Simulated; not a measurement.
How far is PAW off for Yb₂SeO₂?

```
Yb Se O
1.0
     3.76100    0.00000    0.00000
    -1.88050    3.25712    0.00000
     0.00000    0.00000    6.69700
Yb Se O
2 1 2
Direct
  0.33333 0.66667 0.29000
  0.66667 0.33333 0.71000
  0.00000 0.00000 0.00000
  0.33333 0.66667 0.62000
  0.66667 0.33333 0.38000
```

Atoms are numbered in the order listed.

Conventional cell: a = 3.761 Å, b = 3.761 Å, c = 6.697 Å, α = 90.00°, β = 90.00°, γ = 120.00°. Around Yb (atom 1) lie 4 O at 2.21 to 2.25 Å. Around Se (atom 3) lie 6 Yb at 2.91 Å and 6 O at 3.35 Å. Around O (atom 4) lie 4 Yb at 2.21 to 2.25 Å.

The geometry is COD entry 2310838, unchecked; take it as a test cell.

Semilocal functionals without a Hubbard term describe localised f shells poorly; where the shell is localised, the real material differs.

No spin–orbit coupling, which matters for the heavy atoms here.

All numbers are computed: DFT, PBE, PAW with the program's default frozen-core files, scalar-relativistic; DFT, PBE, all-electron PAW with datasets made for the crystal, scalar-relativistic; DFT, PBE, all-electron LAPW, scalar-relativistic.

For PAW: a Γ-centred 9×9×5 k mesh, Fermi–Dirac smearing of 0.03 eV, cutoff 420 eV, no spin polarisation. The crystal-made all-electron datasets (AE datasets) take a cutoff of 380 eV at this cell. LAPW targets a basis error of 0.5 meV/atom. The runs share mesh, smearing and spin set-up. Plane-wave (PAW) pressures include the program's estimate of the Pulay term.

Stress and pressure are positive in compression.

Levels count from the Fermi level.

```json
{"quantity": "pressure (GPa)", "PAW": "3.84", "AE datasets": "3.86", "LAPW": "3.86"}
{"quantity": "stress xx (GPa)", "PAW": "2.51", "AE datasets": "2.53", "LAPW": "2.53"}
{"quantity": "stress zz (GPa)", "PAW": "6.51", "AE datasets": "6.54", "LAPW": "6.54"}
{"quantity": "force on Yb1, z (eV/Å)", "PAW": "0.526", "AE datasets": "0.517", "LAPW": "0.517"}
{"quantity": "force on O4, z (eV/Å)", "PAW": "0.892", "AE datasets": "0.893", "LAPW": "0.893"}
{"quantity": "highest filled level at K (eV)", "PAW": "-0.092", "AE datasets": "-0.092", "LAPW": "-0.092"}
{"quantity": "lowest empty level at K (eV)", "PAW": "3.596", "AE datasets": "3.593", "LAPW": "3.593"}
{"quantity": "highest filled level at L (eV)", "PAW": "-0.070", "AE datasets": "-0.070", "LAPW": "-0.070"}
{"quantity": "lowest empty level at L (eV)", "PAW": "0.017", "AE datasets": "0.017", "LAPW": "0.017"}
{"quantity": "highest filled level at Γ (eV)", "PAW": "-0.237", "AE datasets": "-0.237", "LAPW": "-0.237"}
{"quantity": "lowest empty level at Γ (eV)", "PAW": "0.229", "AE datasets": "0.229", "LAPW": "0.229"}
```

PAW's pressure differs from the LAPW value by -0.02 GPa.

Time and hardware: 3 timed runs behind this (inputs of 5 atoms) took 25 s to 2.7 min of wall time each, on 2 threads (processor not recorded). The program was a development build.
